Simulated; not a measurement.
AlBW: the effect of target pressure

The system is AlBW.

```
W Al B
1.0
     1.60298   -6.95870    0.00000
     1.60298    6.95870    0.00000
     0.00000    0.00000    3.10445
W Al B
2 2 2
Direct
  0.90958 0.09042 0.25000
  0.09042 0.90958 0.75000
  0.30014 0.69986 0.75000
  0.69986 0.30014 0.25000
  0.46548 0.53452 0.75000
  0.53452 0.46548 0.25000
```

The cell comes from a database or a generator and needn't be the stable form of this composition.

Alike in all runs:

```yaml
Program: an electronic-structure code
Task: relaxation of cell and atoms
Functional: PBEsol
Potentials_or_basis: built-in PAW
Cutoff: "420 eV (not typed: the program's choice for these potentials)"
k_mesh: 9 × 9 × 9
Occupations: fermi-dirac, width 0.05 eV
Spin: no spin polarisation
```

Each run relaxes the cell or the atoms first.

Q: One run gave: relaxed volume 10.69 Å³/atom. Which target pressure did it use?
A. 10 GPa
B. 2 GPa
C. 30 GPa
D. 20 GPa
E. 5 GPa

A: D.

| target pressure | relaxed volume (Å³/atom) |
| --- | --- |
| 0 GPa | 11.48 |
| 2 GPa | 11.39 |
| 5 GPa | 11.25 |
| 10 GPa | 11.05 |
| 20 GPa | 10.69 |
| 30 GPa | 10.38 |

Caveats: the plane-wave basis is chosen anew once the cell has moved, so the energies of steps on either side of that aren't comparable; the PAW data sets come from PBE, with cores solved anew for the run's functional, which leaves a small shift of forces and pressure.

Run times: 6 timed runs behind this (PBEsol cell relaxation; inputs of 6 atoms) took 43 to 73 s of wall time each (median 54 s), on 2 threads of Arm Neoverse V1. Launch command: `dft run input.yaml --threads 2 --pin off --max-ram 5632MiB --backend cpu --events-out ev --progress --plain --runs-dir out`. The hosts were shared, and the program was a development build.
